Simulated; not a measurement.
YbAg: frozen-core PAW against all-electron methods

```
CELL_PARAMETERS angstrom
3.67870 0.00000 0.00000
0.00000 3.67870 0.00000
0.00000 0.00000 3.67870
ATOMIC_POSITIONS crystal
Yb 0.50000 0.50000 0.50000
Ag 0.00000 0.00000 0.00000
```

Atoms are numbered in the order listed.

The conventional cell has a = 3.679 Å, b = 3.679 Å, c = 3.679 Å, α = 90.00°, β = 90.00°, γ = 90.00°. Around Yb (atom 1) lie 8 Ag at 3.19 Å. Around Ag (atom 2) lie 8 Yb at 3.19 Å.

The cell is COD entry 2310067, as deposited and not checked against the literature; nothing was relaxed.

Semilocal functionals without a Hubbard term describe localised f shells poorly; where the shell is localised, the real material differs.

No spin–orbit coupling, which matters for the heavy atoms here.

Methods: DFT, PBEsol, PAW with the program's default frozen-core files, scalar-relativistic; DFT, PBEsol, all-electron LAPW, scalar-relativistic.

For PAW: a Γ-centred 11×11×11 k mesh, Fermi–Dirac smearing of 0.05 eV, cutoff 420 eV, no spin polarisation; the PAW files were made with PBE, and the program remakes their frozen cores for this functional. LAPW targets a basis error of 0.25 meV/atom. The runs share mesh, smearing and spin set-up. Plane-wave (PAW) pressures include the program's estimate of the Pulay term.

Stress and pressure are positive in compression.

Levels count from the Fermi level.

```tsv
quantity	PAW	LAPW
pressure (GPa)	-3.75	-3.74
highest filled level at M (eV)	-0.250	-0.251
lowest empty level at M (eV)	0.680	0.680
highest filled level at X (eV)	-0.247	-0.248
lowest empty level at X (eV)	1.611	1.613
```

Cost: of two timed runs behind this (inputs of 2 atoms), the shorter took 9.2 s of wall time and the longer 45 s, on one thread (processor not recorded). The program was a development build.
